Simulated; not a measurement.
# KCl: a single-point run

Wanted: a converged single-point run for KCl, and a check of what comes out. The structure is shown as the input types it.

Program: an electronic-structure code. Level of theory: DFT, LDA, PAW with the program's default frozen-core files, scalar-relativistic; levels and slopes on a fine mesh, independent-particle optical spectra. These are calculated values, not measurements.

### 1 Starting point

It takes space group Fm-3m (No. 225, cubic). Conventional cell: a = 6.079 Å, b = 6.079 Å, c = 6.079 Å, α = 90.00°, β = 90.00°, γ = 90.00°. K (site symmetry m-3m) has 6 Cl at 3.04 Å as nearest neighbours. Cl (site symmetry m-3m) has 6 K at 3.04 Å as nearest neighbours.

As a file:

```xyz
2
Lattice="0.0000 3.0393 3.0393 3.0393 0.0000 3.0393 3.0393 3.0393 0.0000" Properties=species:S:1:pos:R:3 pbc="T T T"
K     0.0000    0.0000    0.0000
Cl    3.0393    3.0393    3.0393
```

### 2 The calculation

File input.yaml:

```yaml
crystal:
  lattice:
    - [0.0, 3.03933426106, 3.03933426106]
    - [3.03933426106, 0.0, 3.03933426106]
    - [3.03933426106, 3.03933426106, 0.0]
  atoms:
    - { symbol: K, position: [0.0, 0.0, 0.0] }
    - { symbol: Cl, position: [0.5, 0.5, 0.5] }
kpoints:
  mp_grid: { grid: [6, 6, 6] }
scf:
  max_iter: 100
hamiltonian:
  xc: lda
  pseudopotentials: { kind: paw }
output:
  forces: true
  stress: true
  eigenvalues: true
  eigenstates:
    nscf_kmesh: { grid: [12, 12, 12] }
    de_dk: true
    e_range: [-9, 15.10735640965]
  optics:
    e_range: [0, 20]
    de: 0.2
    sigma: 0.15
    bands: { spectra_wanted_up_to: 20 }
    nscf_kmesh: { grid: [12, 12, 12] }
checkpoint:
  write: ck
  write_wavefunctions: false
```

Command:

```
> dft run input.yaml --threads 1 --pin off --max-ram 3072MiB --backend cpu --events-out ev --progress --plain --runs-dir out
```

**Question.** How will this run end, and is anything wrong with its input?

The program refused the input before any cycle. Its message: «`scf.occupations.method` is required: fixed only where the cell keeps a band gap throughout the run, explicit beside scf.occupations.values (under evaluate: without them) ...»

The suspect setting: scf.occupations.method is missing. A required setting is missing, and the program won't guess it.

The cure: set scf.occupations.method to fixed.
